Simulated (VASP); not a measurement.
Write the native input for VASP 6.6.1 that does the following.

```yaml
Task: relaxation of cell and atoms
Functional: PBEsol
Potentials_or_basis: VASP PAW PBE potentials, release 64 (Se, Mo_sv)
Cutoff: 600 eV
k_mesh: 12 × 12 × 1
Occupations: gaussian, width 0.03 eV
Spin: no spin polarisation
Further_INCAR_settings: ALGO = Normal; EDIFF = 1e-06; IBRION = 2; EDIFFG = -0.01; NSW = 90; ISIF = 3
```

The structure of MoSe2 lies in POSCAR:

```
MoSe2
1.0
    3.2880000000      0.0000000000      0.0000000000
   -1.6440000000      2.8474915300      0.0000000000
    0.0000000000      0.0000000000     21.2250000000
Se Mo
2 1
Direct
    0.3333333300      0.6666666700      0.4240282700
    0.3333333300      0.6666666700      0.5759717300
    0.6666666700      0.3333333300      0.5000000000
```

These files were run (other wordings do the same):

INCAR

```
PREC = Accurate
ENCUT = 600
EDIFF = 1E-6
ISMEAR = 0
SIGMA = 0.03
LREAL = False
LASPH = True
NELM = 80
ALGO = Normal
ISIF = 3
LWAVE = False
LCHARG = False
GGA = PS
IBRION = 2
NSW = 90
EDIFFG = -0.01
LATTICE_CONSTRAINTS = .TRUE. .TRUE. .FALSE.
```

KPOINTS

```
regular mesh
0
Gamma
  12 12 1
```

Potentials or basis: VASP PAW PBE potentials, release 64 (Se, Mo_sv).

The run is started by

```sh
$ cat potpaw_PBE.64/Se/POTCAR potpaw_PBE.64/Mo_sv/POTCAR > POTCAR
$ mpirun -np 1 vasp_std > vasp.out
```

It gave:

```yaml
Relaxed_volume: 65.46 Å³/atom
Relaxed_cell: a = 3.269 Å, b = 3.269 Å, c = 21.225 Å, α = 90.00°, β = 90.00°, γ = 120.00°
Space_group_after_relaxing_to_0.05_Å: P-6m2 (No. 187)
Energy_gained_by_relaxing: 13.3 meV/atom
Ionic_steps: 5
Largest_force_after_relaxing: 0.009 eV/Å
Band_gap_on_the_k_mesh: 1.58 eV, direct
```

Caveat: the PAW data sets were made with another functional, which shifts forces and pressure a little.

It took 4.4 min on 1 thread of Intel(R) Xeon(R) Platinum 8488C (Sapphire Rapids), on a shared host, peak memory 0.44 GiB.
